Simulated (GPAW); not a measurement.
Runs of GPAW 26.7.0 on SnO2 (Cassiterite). It takes space group P4_2/mnm (No. 136, tetragonal). Conventional cell: a = 4.738 Å, b = 4.738 Å, c = 3.187 Å, α = 90.00°, β = 90.00°, γ = 90.00°. Sn (site symmetry mmm) has 6 O at 2.05 to 2.06 Å as nearest neighbours. O (site symmetry m2m) is surrounded by 3 Sn at 2.05 to 2.06 Å. 

```csv
task,level,spin,cell,k mesh,cutoff (eV),maxiter,band path,band points,spin axis theta (degrees),spin axis phi (degrees),other keys,gap on the mesh (eV),pressure (GPa),largest force (eV/Å)
single point,PBE,off,as given,4 × 4 × 5,900,75,-,-,-,-,"several, not listed",1.31,9.7,0.25
band structure,vdW-DF,"SOC, no magnetisation",as given,4 × 4 × 5,800,150,"GXMGZRAZ,XR,MA",100,0,0,-,(a),-,0.37
single point,PBE,off,as given,6 × 6 × 8,800,150,-,-,-,-,-,1.31,9.6,0.25
single point,PBE,off,as given,4 × 4 × 6,800,100,-,-,-,-,"several, not listed",1.31,9.6,0.25
relaxation of cell and atoms,r2SCAN+D3(BJ),off,relaxed to 2 GPa,4 × 4 × 5,800,150,-,-,-,-,-,2.10,2.0,0.02
```

Alike in all rows: potentials or basis GPAW PAW data sets (gpaw-data 1.2.1), pw; smearing fermi-dirac 0.05 eV.

Problem. Estimate the missing entries.

Solution. (a) 1.54.

Caveats: spin-orbit coupling is left out, which moves the levels of the heavy elements (some runs); the PAW data sets were made with another functional, which shifts forces and pressure a little (some runs); spin-orbit coupling was added after a scalar SCF, so levels and gaps hold it while energy, forces, pressure and moments don't (some runs); this program's spin-orbit splittings come out too wide for heavy elements (some runs); the real-space grid changes only in steps as the cell moves (some runs).

A k mesh can miss the band edges, and rows without SOC leave out spin-orbit coupling on Sn.

Wall times with 6 atoms in the input: PBE single point (3 runs), 41 s to 1.9 min each; vdW-DF band structure, 4.4 min; r2SCAN+D3(BJ) cell relaxation, 25 min. They ran on one thread of various Arm Neoverse and Intel Xeon processors. This isn't a like-for-like benchmark. The hosts were shared with other jobs.
